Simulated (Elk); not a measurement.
**Where the states of Ce lie**

```xyz
1
Lattice="0.0000 2.5806 2.5806 2.5806 0.0000 2.5806 2.5806 2.5806 0.0000" Properties=species:S:1:pos:R:3 pbc="T T T"
Ce    0.0000    0.0000    0.0000
```

The cell comes from COD entry 9010987, which wasn't checked; take it as a given geometry.

Where the f shell is localised, expect the real compound to differ from this run without U.

Runs of this kind can end on a higher state of the open shell or of the magnetic order, so this needn't be the ground state of the method.

No spin–orbit coupling, which matters for the heavy atoms here.

Method: DFT, PBE, all-electron APW+lo, Dirac cores, scalar-relativistic bands (Elk 11.2.3 with local patches).

Numerical set-up: a Γ-centred 10×10×10 k mesh, Fermi–Dirac smearing of 0.0816 eV, R·Kmax = 8 on the mean sphere radius, lmax = 10, spin-polarised from start moments Ce up, ending with a cell moment of 0.70 μB; no run of a second program bears this one out, and levels, gaps and moments can depend on Elk's basis and start.

**Question.** Which of the resolved shells contributes most within 0.3 eV of the Fermi level?

**Answer.** Ce f, with 79 % of all states there; Ce d follows with 6 %.

**Question.** Tabulate the density of states.

**Answer.** States per eV and cell, averaged over 0.4 eV, from -3.2 to 0.5 eV, with energies (bin centres) from the Fermi level; empty bins are left out. The partial columns, the largest 5 alone, are parts inside the muffin-tin spheres by angular momentum, or the part between the spheres (interstitial), summed over atoms of an element and both spins.
```json
{"E (eV)": "-3.1", "spin-up": "0.02", "spin-down": "0.01", "Ce f": "0.00", "interstitial": "0.02", "Ce d": "0.00", "Ce s": "0.01", "Ce p": "0.00"}
{"E (eV)": "-2.7", "spin-up": "0.04", "spin-down": "0.03", "Ce f": "0.00", "interstitial": "0.05", "Ce d": "0.00", "Ce s": "0.02", "Ce p": "0.00"}
{"E (eV)": "-2.3", "spin-up": "0.07", "spin-down": "0.06", "Ce f": "0.00", "interstitial": "0.09", "Ce d": "0.00", "Ce s": "0.03", "Ce p": "0.00"}
{"E (eV)": "-2.0", "spin-up": "0.22", "spin-down": "0.12", "Ce f": "0.00", "interstitial": "0.23", "Ce d": "0.05", "Ce s": "0.05", "Ce p": "0.01"}
{"E (eV)": "-1.6", "spin-up": "0.68", "spin-down": "0.43", "Ce f": "0.03", "interstitial": "0.68", "Ce d": "0.27", "Ce s": "0.10", "Ce p": "0.03"}
{"E (eV)": "-1.2", "spin-up": "1.12", "spin-down": "0.93", "Ce f": "0.13", "interstitial": "1.16", "Ce d": "0.60", "Ce s": "0.12", "Ce p": "0.05"}
{"E (eV)": "-0.8", "spin-up": "0.95", "spin-down": "1.06", "Ce f": "0.25", "interstitial": "1.01", "Ce d": "0.64", "Ce s": "0.06", "Ce p": "0.04"}
{"E (eV)": "-0.4", "spin-up": "1.55", "spin-down": "0.87", "Ce f": "0.91", "interstitial": "0.86", "Ce d": "0.57", "Ce s": "0.02", "Ce p": "0.05"}
{"E (eV)": "0.0", "spin-up": "3.95", "spin-down": "1.54", "Ce f": "3.90", "interstitial": "0.98", "Ce d": "0.52", "Ce s": "0.03", "Ce p": "0.07"}
{"E (eV)": "0.4", "spin-up": "9.39", "spin-down": "4.61", "Ce f": "12.52", "interstitial": "0.99", "Ce d": "0.39", "Ce s": "0.03", "Ce p": "0.08"}
```

Cost: the Elk run behind this took 3.7 min on one thread (processor not recorded). Command: `OMP_NUM_THREADS=1 elk`.
